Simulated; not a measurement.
Input and command of a calculation (plane waves; scalar-relativistic PAW potentials unless the input names others):

```yaml
crystal:
  lattice:
    - [1.645357317, -5.5086345991, 0.0]
    - [1.645357317, 5.5086345991, 0.0]
    - [0.0, 0.0, 4.3368114837]
  atoms:
    - { symbol: Sc, position: [0.8372590789, 0.1627409211, 0.25] }
    - { symbol: Sc, position: [0.1627409211, 0.8372590789, 0.75] }
    - { symbol: Al, position: [0.5696044067, 0.4303955933, 0.25] }
    - { symbol: Al, position: [0.4303955933, 0.5696044067, 0.75] }
basis:
  ecutwfc: 420
kpoints:
  mp_grid: { grid: [10, 10, 8] }
hamiltonian:
  xc: pbesol
scf:
  occupations: { method: fermi_dirac, width: 0.3 }
  n_extra_bands: 0
  max_iter: 80
output:
  forces: true
  eigenvalues: true
  stress: true
```

```bash
dft run input.yaml --threads 2 --pin off --max-ram 5120MiB --backend cpu --events-out ev --progress --plain --runs-dir out
```

Q: Will this input run?

A: The program refuses it, because of too few bands (scf.n_extra_bands: not typed → 0). Also changed, but not at fault: scf.occupations: {"method": "gaussian", "width": 0.15} → {"method": "fermi_dirac", "width": 0.3}. With the sound run's settings it is accepted.

Abridged log:
```
Error: inconsistent input (scf.n_extra_bands, scf.occupations.method): n_bands = 14 leaves no empty band above the 14 bands per channel that the deck's 28 electrons occupy, and the occupations search for the Fermi level (a smearing at a finite width, or tetrahedra): a level found among occupied bands alone can fill a metal as an insulator; raise scf.n_extra_bands until at least 15 bands are solved (omitted, it auto-derives to 21) (see scf.n_extra_bands in the input reference)
```